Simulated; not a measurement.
**IrW: the relaxed cell by functional**

The starting cell is an entry of the Crystallography Open Database (1966):

```
CELL_PARAMETERS angstrom
4.45200 0.00000 0.00000
0.00000 2.76000 0.00000
0.00000 0.00000 4.81100
ATOMIC_POSITIONS crystal
Ir 0.25000 0.50000 0.66700
Ir 0.75000 0.50000 0.33300
W 0.25000 0.00000 0.16700
W 0.75000 0.00000 0.83300
```

Atoms and cell were relaxed at zero pressure with plane-wave PAW DFT (one set of PAW datasets, made under PBE, for all functionals; 420 eV; 7×10×6 Γ-centred mesh, fermi-dirac occupations of width 0.100 eV; no spin polarisation, no spin-orbit coupling, no dispersion correction), keeping the symmetry (Pmma, No. 51).

Question: What cells and energies do LDA, PBEsol, PBE give?

Answer: The relaxed conventional cells:

```tsv
functional	a (Å)	b (Å)	c (Å)	volume (Å³/atom)	formation energy (eV/atom)
LDA	4.415	2.745	4.782	14.49	-0.322
PBEsol	4.439	2.760	4.806	14.72	-0.311
PBE	4.482	2.786	4.855	15.15	-0.300
the entry	4.452	2.760	4.811	14.78	–
```

LDA gives the smallest volume and PBE the largest, 4.6 % more, the usual order, since LDA overbinds and PBE's gradient terms loosen the lattice. Against the entry's volume: LDA -2.0 %, PBEsol -0.4 %, PBE +2.5 %; PBEsol comes nearest. The formation energies span 0.02 eV an atom, lowest under LDA.

Caveats: each relaxation keeps the start's symmetry, so a distorted cell may lie lower; computed cells are at 0 K with fixed nuclei, while the entry holds thermal expansion, often some tenths of a per cent in volume and more in soft crystals; no spin-orbit coupling, which moves formation energies of heavy elements; formation energies are at zero smearing against the elements' usual phases under the same functional, gases as free molecules, uncorrected.

Time and hardware: 4 timed runs behind this (inputs of 4 atoms) took 25 to 33 s of wall time each, on 2 threads of Intel Xeon Platinum 8375C (Ice Lake). Launch command: `dft run input.yaml --threads 2 --pin off --max-ram 5632MiB --backend cpu --events-out ev --progress --plain --runs-dir out`. The hosts were shared with other jobs. The program was a development build.
